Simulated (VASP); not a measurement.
# TiO (P-62m) in VASP: notebook, part 2 of 2

VASP 6.6.1. Earlier steps stand in the parts before.

## (4) Band structure, PBEsol+D3

INCAR reads:

```
PREC     = High           # precision mode
ENCUT    = 400            # plane-wave cutoff, eV
EDIFF    = 1E-7           # SCF threshold, eV
ISMEAR   = 0              # smearing method
SIGMA    = 0.05           # smearing width, eV
LREAL    = F              # projectors in reciprocal space
LASPH    = T              # aspherical terms in the spheres
NELM     = 80             # most SCF steps
ALGO     = Normal         # electronic algorithm
ISIF     = 2              # what is computed and relaxed
LWAVE    = F              # write WAVECAR
LCHARG   = F              # write CHGCAR
LMAXMIX  = 4              # l up to which the mixer works
GGA      = PS             # functional
IVDW     = 11             # dispersion correction
NBANDS   = 36             # bands
```

TiO.cif reads:

```cif
data_TiO
_cell_length_a 4.98908777
_cell_length_b 4.98908777
_cell_length_c 2.87331344
_cell_angle_alpha 90.00000000
_cell_angle_beta 90.00000000
_cell_angle_gamma 120.00000000
_space_group_name_H-M_alt 'P-62m'
_space_group_name_Hall 'P -6 -2'
_space_group_IT_number 189
loop_
_space_group_symop_operation_xyz
'x,y,z'
'-x+y,-x,-z'
'-y,x-y,z'
'x,y,-z'
'-x+y,-x,z'
'-y,x-y,-z'
'y,x,z'
'-x,-x+y,-z'
'x-y,-y,z'
'y,x,-z'
'-x,-x+y,z'
'x-y,-y,-z'
loop_
_atom_site_label
_atom_site_type_symbol
_atom_site_symmetry_multiplicity
_atom_site_Wyckoff_symbol
_atom_site_fract_x
_atom_site_fract_y
_atom_site_fract_z
_atom_site_occupancy
Ti1 Ti 1 a 0.0000000000 0.0000000000 0.0000000000 1
Ti2 Ti 2 d 0.3333333333 0.6666666667 0.5000000000 1
O1 O 3 f 0.0000000000 0.3944407600 0.0000000000 1
```

KPOINTS reads:

```
Automatic mesh
0
Gamma
  6 6 9
```

POSCAR reads:

```
Ti O 
 1.0000000000000000
     4.9890877700000003    0.0000000000000000    0.0000000000000000
    -2.4945438849999992    4.3206767505302555    0.0000000000000000
     0.0000000000000000    0.0000000000000000    2.8733134400000000
 Ti  O  
   3   3
Cartesian
  0.0000000000000000  0.0000000000000000  0.0000000000000000
 -0.0000000002494538  2.8804511671641926  1.4366567199999998
  2.4945438852494548  1.4402255833660624  1.4366567199999998
 -0.9839497858527523  1.7042510211934845  0.0000000000000000
  1.9678995717055052  0.0000000000000000  0.0000000000000000
  1.5105940991472480  2.6164257293367714  0.0000000000000000
```

KPOINTS_OPT reads:

```
path GMKGALHA,LM,KH
20
line-mode
reciprocal
 0.0000000000  0.0000000000  0.0000000000  G
 0.5000000000  0.0000000000  0.0000000000  M

 0.5000000000  0.0000000000  0.0000000000  M
 0.3333333333  0.3333333333  0.0000000000  K

 0.3333333333  0.3333333333  0.0000000000  K
 0.0000000000  0.0000000000  0.0000000000  G

 0.0000000000  0.0000000000  0.0000000000  G
 0.0000000000  0.0000000000  0.5000000000  A

 0.0000000000  0.0000000000  0.5000000000  A
 0.5000000000  0.0000000000  0.5000000000  L

 0.5000000000  0.0000000000  0.5000000000  L
 0.3333333333  0.3333333333  0.5000000000  H

 0.3333333333  0.3333333333  0.5000000000  H
 0.0000000000  0.0000000000  0.5000000000  A

 0.5000000000  0.0000000000  0.5000000000  L
 0.5000000000  0.0000000000  0.0000000000  M

 0.3333333333  0.3333333333  0.0000000000  K
 0.3333333333  0.3333333333  0.5000000000  H
```

Potentials or basis: VASP PAW PBE potentials, release 64 (Ti_sv, O).

Command:

```bash
$ ase convert -i cif -o vasp TiO.cif POSCAR
$ cat potpaw_PBE.64/Ti_sv/POTCAR potpaw_PBE.64/O/POTCAR > POTCAR
$ mpirun -np 1 vasp_std > vasp.out
```

OUTCAR:

```text
PREC = High
   ENCUT = 400
   EDIFF = 1E-7
   ISMEAR = 0
   LREAL = F
   LASPH = T
   NELM = 80
   ISIF = 2
   GGA = PS
   IVDW = 11
 IVDW          = 11

 ion  position               nearest neighbor table
   1  0.000  0.000  0.000-   4 1.97   5 1.97   6 1.97
   2  0.333  0.667  0.500-   5 2.10   5 2.10   4 2.10   4 2.10   6 2.10   6 2.10   3 2.88   3 2.88
                             3 2.88
   3  0.667  0.333  0.500-   4 2.10   4 2.10   5 2.10   5 2.10   6 2.10   6 2.10   2 2.88   2 2.88
                             2 2.88
   4  0.000  0.394  0.000-   1 1.97   3 2.10   3 2.10   2 2.10   2 2.10
   5  0.394  0.000  0.000-   1 1.97   2 2.10   2 2.10   3 2.10   3 2.10
[... 1150 lines left out ...]
  -------------------------------------------------------------------------------------
  Total      -5.17878    -5.17878    -5.78712    -0.00000     0.00000     0.00000
  in kB    -133.96222  -133.96222  -149.69851    -0.00000     0.00000     0.00000
  external pressure =     -139.21 kB  Pullay stress =        0.00 kB

 VOLUME and BASIS-vectors are now :
 -----------------------------------------------------------------------------
  energy-cutoff  :      400.00
  volume of cell :       61.94
      direct lattice vectors                 reciprocal lattice vectors
     4.989087770  0.000000000  0.000000000     0.200437444  0.115722612  0.000000000
    -2.494543885  4.320676751  0.000000000     0.000000000  0.231445224  0.000000000
     0.000000000  0.000000000  2.873313440     0.000000000  0.000000000  0.348030252

 POSITION                                       TOTAL-FORCE (eV/Angst)
 -----------------------------------------------------------------------------------
      0.00000      0.00000      0.00000        -0.000000     -0.000000     -0.000000
     -0.00000      2.88045      1.43666        -0.000000      0.000000     -0.000000
      2.49454      1.44023      1.43666        -0.000000      0.000000     -0.000000
     -0.98395      1.70425      0.00000         0.019709     -0.034136      0.000000
      1.96790      0.00000      0.00000        -0.039417      0.000000      0.000000
      1.51059      2.61643      0.00000         0.019709      0.034136     -0.000000
 -----------------------------------------------------------------------------------
    total drift:                                0.000023      0.000040     -0.000011

  FREE ENERGIE OF THE ION-ELECTRON SYSTEM (eV)
  ---------------------------------------------------
  free  energy   TOTEN  =       -58.1624104466 eV

  energy  without entropy=      -58.1615513026  energy(sigma->0) =      -58.16198087
```

OSZICAR:

```text
N       E                     dE             d eps       ncg     rms          rms(c)
DAV:   1     0.693768769678E+03    0.69377E+03   -0.23110E+04  2528   0.159E+03
DAV:   2     0.403699341268E+02   -0.65340E+03   -0.62931E+03  2580   0.508E+02
DAV:   3    -0.611023200047E+02   -0.10147E+03   -0.99642E+02  3752   0.188E+02
DAV:   4    -0.671384617655E+02   -0.60361E+01   -0.60185E+01  3748   0.445E+01
DAV:   5    -0.674153887735E+02   -0.27693E+00   -0.27681E+00  3576   0.801E+00    0.275E+01
DAV:   6    -0.572406147345E+02    0.10175E+02   -0.69453E+01  3836   0.682E+01    0.991E+00
DAV:   7    -0.573547176760E+02   -0.11410E+00   -0.13017E+01  3848   0.237E+01    0.852E+00
DAV:   8    -0.569257554239E+02    0.42896E+00   -0.47844E+00  3848   0.113E+01    0.544E+00
DAV:   9    -0.568893424161E+02    0.36413E-01   -0.44742E-01  3176   0.464E+00    0.954E-01
DAV:  10    -0.568805020344E+02    0.88404E-02   -0.10955E-01  3708   0.205E+00    0.717E-01
[... 56 further cycles ...]
DAV:   1     0.383377232862E+05   -0.91126E+04      360
DAV:   2     0.352919240821E+05   -0.30458E+04      364
DAV:   3     0.348247863080E+05   -0.46714E+03      556
DAV:   4     0.347928386436E+05   -0.31948E+02      560
DAV:   5     0.347916619072E+05   -0.11767E+01      512
DAV:   6     0.347916365005E+05   -0.25407E-01      500
DAV:   7     0.347916357793E+05   -0.72124E-03      524
DAV:   8     0.347916357713E+05   -0.79725E-05      492
DAV:   9     0.347916357712E+05   -0.16377E-06      500
DAV:  10     0.347916357712E+05   -0.14043E-08      316
```

Wall time 4.7 min (1 thread of Intel Xeon Platinum 8175M at 2.50GHz (Skylake/Cascade Lake), shared host); peak memory 0.19 GiB.

These settings aren't checked as converged (typed here: PREC = High; ENCUT = 400): the numbers below hold their error.

What came out:

| Property | Result |
| --- | --- |
| Free energy | -58.1624 eV |
| Largest force | 0.039 eV/Å |
| Band gap along the path | none (metal or under the smearing width) |
| Dispersion energy per atom | -0.213 eV |

Caveat: the cutoff is under 1.25 times the usual one of these potentials, so pressure, stress and relaxed cells hold a basis-set (Pulay) error; the PAW data sets were made with another functional, which shifts forces and pressure a little; semilocal functionals often make such compounds metallic where correlation or magnetic order opens a gap, which also shifts bond lengths; pairwise dispersion overbinds metals, which lowers pressure and volume.
